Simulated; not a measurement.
Geometry optimisation: input, command and trajectory.

```yaml
crystal:
  lattice:
    - [4.5584988607, 0.0, 0.0]
    - [0.0, 4.5584988607, 0.0]
    - [0.0, 0.0, 3.1900879991]
  atoms:
    - { symbol: W, position: [0.0, 0.0, 0.0], spin: 1.14 }
    - { symbol: W, position: [0.5, 0.5, 0.5], spin: 1.14 }
    - { symbol: O, position: [0.3031715848, 0.3031715848, 0.0] }
    - { symbol: O, position: [0.1968284152, 0.8031715848, 0.5] }
    - { symbol: O, position: [0.6968284152, 0.6968284152, 0.0] }
    - { symbol: O, position: [0.8031715848, 0.1968284152, 0.5] }
basis:
  ecutwfc: 420
kpoints:
  mp_grid: { grid: [6, 6, 8] }
hamiltonian:
  xc: pbe
  hubbard: { sites: [{ species: W, l: d, u_eff: 6.2 }] }
scf:
  occupations: { method: gaussian, width: 0.02 }
output:
  forces: true
  stress: true
  eigenvalues: true
  populations: true
magnetization:
  spin_polarized: true
relax:
  adjacent_minimum: "off"
  f_tol: 0.01
  max_steps: 30
  cell: { stress_tol: 0.1, fix: [volume] }
```

```bash
dft run input.yaml --threads 1 --pin off --max-ram 2560MiB --backend cpu --events-out ev --progress --plain --runs-dir out
```

Computed with an electronic-structure code, DFT PBE+U, scalar-relativistic, plane waves, PAW.

The volume is held at 0.91 times that of the relaxed cell.

Of 4 frames 3 are shown, positions in Å and forces in eV/Å; the SCF threshold varies from step to step. Steps run on the plane waves of an earlier cell, with a Pulay correction in the pressure. The basis is chosen afresh for the last frame, the zero of the energies, and at times for earlier ones too; energy and pressure step there, also at an unchanged geometry.

```xyz
6
Lattice="4.5585 0.0000 0.0000 0.0000 4.5585 0.0000 0.0000 0.0000 3.1901" Properties=species:S:1:pos:R:3:forces:R:3 pbc="T T T" step=1 free_energy_over_end_meV_per_atom=0.39 pressure_GPa=26.79
W     0.0000    0.0000    0.0000    0.0000    0.0000    0.0000
W     2.2792    2.2792    1.5950    0.0000    0.0000    0.0000
O     1.3820    1.3820    0.0000    0.0152    0.0152    0.0000
O     0.8972    3.6613    1.5950   -0.0152    0.0152    0.0000
O     3.1765    3.1765    0.0000   -0.0152   -0.0152    0.0000
O     3.6613    0.8972    1.5950    0.0152   -0.0152    0.0000
6
Lattice="4.5446 0.0000 0.0000 0.0000 4.5446 0.0000 0.0000 0.0000 3.2096" Properties=species:S:1:pos:R:3:forces:R:3 pbc="T T T" step=2 free_energy_over_end_meV_per_atom=0.03 pressure_GPa=26.38
W     0.0000    0.0000    0.0000    0.0000    0.0000    0.0000
W     2.2723    2.2723    1.6048    0.0000    0.0000    0.0000
O     1.3819    1.3819    0.0000   -0.0137   -0.0137    0.0000
O     0.8905    3.6542    1.6048    0.0137   -0.0137    0.0000
O     3.1628    3.1628    0.0000    0.0137    0.0137    0.0000
O     3.6542    0.8905    1.6048   -0.0137    0.0137    0.0000
6
Lattice="4.5467 0.0000 0.0000 0.0000 4.5467 0.0000 0.0000 0.0000 3.2067" Properties=species:S:1:pos:R:3:forces:R:3 pbc="T T T" step=4 free_energy_over_end_meV_per_atom=0.00 pressure_GPa=26.45
W     0.0000    0.0000    0.0000    0.0000    0.0000    0.0000
W     2.2733    2.2733    1.6034    0.0000    0.0000    0.0000
O     1.3817    1.3817    0.0000   -0.0016   -0.0016    0.0000
O     0.8917    3.6550    1.6034    0.0016   -0.0016    0.0000
O     3.1650    3.1650    0.0000    0.0016    0.0016    0.0000
O     3.6550    0.8917    1.6034   -0.0016    0.0016    0.0000
```

Time: 57 s on 1 thread of Intel(R) Xeon(R) Platinum 8488C (Sapphire Rapids) (shared host), peak memory 0.65 GiB.

The state reached may not be the lowest one. Spin-orbit coupling is left out, which matters for the bands of heavy elements.